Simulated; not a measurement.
A run of the program is set up as follows.

File input.yaml:

```yaml
crystal:
  lattice:
    - [1.4284568561, 0.8247199504, 5.3295469576]
    - [-1.4284568561, 0.8247199504, 5.3295469576]
    - [0.0, -1.6494399008, 5.3295469576]
  atoms:
    - { symbol: W, position: [0.001612, 0.001612, 0.001612] }
    - { symbol: Cr, position: [0.167906, 0.167906, 0.167906], spin: -1.42 }
    - { symbol: "N", position: [0.752632, 0.752632, 0.752632] }
    - { symbol: "N", position: [0.583049, 0.583049, 0.583049] }
hamiltonian:
  xc: pbesol
  pseudopotentials: { kind: paw }
magnetization:
  spin_polarized: true
kpoints:
  mp_grid: { grid: [11, 11, 11] }
scf:
  occupations: { method: fermi_dirac, width: 0.05 }
output:
  forces: true
  stress: true
  eigenvalues: true
```

Potentials or basis: built-in PAW.

Launch:

```bash
$ dft run input.yaml --threads 2 --pin off --max-ram 5632MiB --backend cpu --events-out ev --progress --plain --runs-dir out
```

Q: What does it give for the largest force?

A: 0.296 eV/Å.

Q: Estimate the absolute moment.

A: 1.60 μB per cell.

Stress tensor (GPa, compression positive):
```
 -7.56   0.00   0.00
  0.00  -7.56   0.00
  0.00   0.00 -12.45
```

Caveat: the pressure holds a Pulay correction of +0.6 GPa for the finite cutoff; a cell with one magnetic atom can't hold antiferromagnetic order, which such compounds often take; the PAW data sets come from PBE, with cores solved anew for the run's functional, which leaves a small shift of forces and pressure. Spin-orbit coupling is left out, which matters for the levels of W.

Timing: the PBEsol single point behind this (4 atoms in its input) needed 24 s of wall time on 2 threads of Intel Xeon Platinum 8375C (Ice Lake), with a peak memory of 0.6 GiB. The host was shared, so the time is rough. The program was a development build.
